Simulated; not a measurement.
**How much do the gradients of PbSe with Mg replacing Pb depend on the method?**

Cell: a supercell of PbSe (rock salt type, Fm-3m) built from an entry of the Crystallography Open Database (COD), with the ions relaxed around the defect (PBE).

Space group Fm-3m (No. 225); a = 18.3639 Å.

| site | Wyckoff | site symmetry | x | y | z |
| --- | --- | --- | --- | --- | --- |
| Mg | 4a | m-3m | 0.0000 | 0.0000 | 0.0000 |
| Pb2 | 48h | m.m2 | 0.1655 | 0.1655 | 0.0000 |
| Pb5 | 32f | .3m | 0.3334 | 0.1666 | 0.1666 |
| Pb15 | 24e | 4m.m | 0.5000 | 0.5000 | 0.3313 |
| Se28 | 32f | .3m | 0.1665 | 0.1665 | 0.1665 |
| Se30 | 24e | 4m.m | 0.5000 | 0.5000 | 0.1551 |
| Se32 | 48i | m.m2 | 0.5000 | 0.3337 | 0.3337 |
| Se41 | 4b | m-3m | 0.5000 | 0.5000 | 0.5000 |

One atom of each set is listed; the run and its k-mesh use a cell of 54 atoms with edges of 12.99, 12.99, 12.99 Å.

First run. Level of theory: DFT, PBE, plane waves and PAW, scalar-relativistic, 420 eV cutoff, Γ-centred 2×2×2 k-points, Fermi–Dirac smearing 0.01 eV.

```csv
site,V_zz (10²¹ V/m²),η
Mg,0.00,–
Pb2,1.21,0.07
Pb5,-0.026,0.00
Pb15,10.52,0.00
Se28,0.40,0.00
Se30,-3.67,0.00
Se32,-0.94,0.91
```

Second run. The same atoms and settings, except that the functional is r2SCAN and the cutoff is 500 eV.

Question: Given the first result, estimate the second.

Answer: 

```
site    V_zz     η  change of V_zz
  Mg    0.00     –            0.00
 Pb2    1.13  0.02           -0.08
 Pb5  -0.040  0.00           -0.01
Pb15   10.80  0.00           +0.28
Se28    0.36  0.00           -0.04
Se30   -3.91  0.00           -0.24
Se32    0.91  0.93               –
```

The largest change of V_zz along a kept axis is on Pb15, from 10.52 to 10.80. In per cent, |V_zz| changes by -6 to +3 on Pb, +7 on Se (all sites that start above 0.5, bar those whose gradient vanishes or changes sign or whose main axis turns by over 40°). On Se32 the largest principal value lies along another axis in the second run, so the two V_zz can't be compared directly. Other sites without a gradient aren't listed.

The defect repeats with the cell of 54 atoms, so it feels its images: sites between two images don't show the values beside a lone defect, and zeros or small values of η there can come from the images' arrangement. The relaxation keeps the site symmetry m-3m of the start, so the impurity can't leave its site; a start off the site could end lower. Spin–orbit coupling is left out, which by the program's warning shifts gradients at and beside heavy atoms such as Pb by some per cent, and by up to a factor of two.
For the first run: With a gap of 0.4 eV on this mesh, small gradients can still move by 0.1 × 10²¹ V/m² or more as the k-mesh gets denser.
For the second run: With a gap of 0.7 eV on this mesh, small gradients can still move by 0.1 × 10²¹ V/m² or more as the k-mesh gets denser.

Cost: of two timed runs behind this (inputs of 54 atoms), the shorter needed 1.9 min of wall time and the longer 2.4 min, on 4 threads of Intel Xeon Platinum 8488C (Sapphire Rapids). Launch command: `dft run input.yaml --threads 4 --pin off --max-ram 10240MiB --backend cpu --events-out ev --progress --plain --runs-dir out`. The hosts were shared, and the program was a development build.
